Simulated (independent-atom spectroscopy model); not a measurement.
Peak areas are calculated for a homogeneous solid (computed cross sections, dipole angular factors, TPP-2M paths, tabulated binding energies of the elements, no chemical shifts). The TPP-2M gap parameter is set to 0, which shortens the paths if the solid is an insulator. Listed are full shells bound by more than 14 eV, with kinetic energy above 150 eV and area above 1 % of the strongest (a doublet is listed only if both partners pass the cuts on binding and kinetic energy, and then whole if its stronger partner passes 1 %); Auger lines and the 2s levels of N, O and F are left out, and shallow levels are bands in real solids. Conditions: photon energy 1486.7 eV, 60° between source and analyser; density 5.874 g/cm³.

Q: Every element of the compound shows at least one peak. Which elements are present, and in what ratio?

```
binding energy (eV)  relative intensity
               20.1                11.9
               21.6                 6.2
               27.1                16.0
               28.5                 8.3
               38.9                 6.9
               50.6                 8.6
              134.2                63.2
              136.0                43.5
              178.8                85.3
              181.1                58.8
              270.0                88.6
              280.3                45.3
              329.8               100.0
              343.5                50.8
              358.7                36.9
              401.6                67.9
              430.3                39.5
```

In this model the signal per atom, relative to the largest, is 0.886 for the peak at 270.0, 1.00 for the peak at 329.8, 0.340 for the peak at 401.6.

A: SrZrN₂. Assignments: 20.1 Sr 4p3/2, 21.6 Sr 4p1/2, 27.1 Zr 4p3/2, 28.5 Zr 4p1/2, 38.9 Sr 4s, 50.6 Zr 4s, 134.2 Sr 3d5/2, 136.0 Sr 3d3/2, 178.8 Zr 3d5/2, 181.1 Zr 3d3/2, 270.0 Sr 3p3/2, 280.3 Sr 3p1/2, 329.8 Zr 3p3/2, 343.5 Zr 3p1/2, 358.7 Sr 3s, 401.6 N 1s, 430.3 Zr 3s. Intensity over signal per atom gives Sr 88.6/0.886 ≈ 100, Zr 100.0/1.00 ≈ 100, N 67.9/0.340 ≈ 200, in the ratio 1 : 1 : 2.
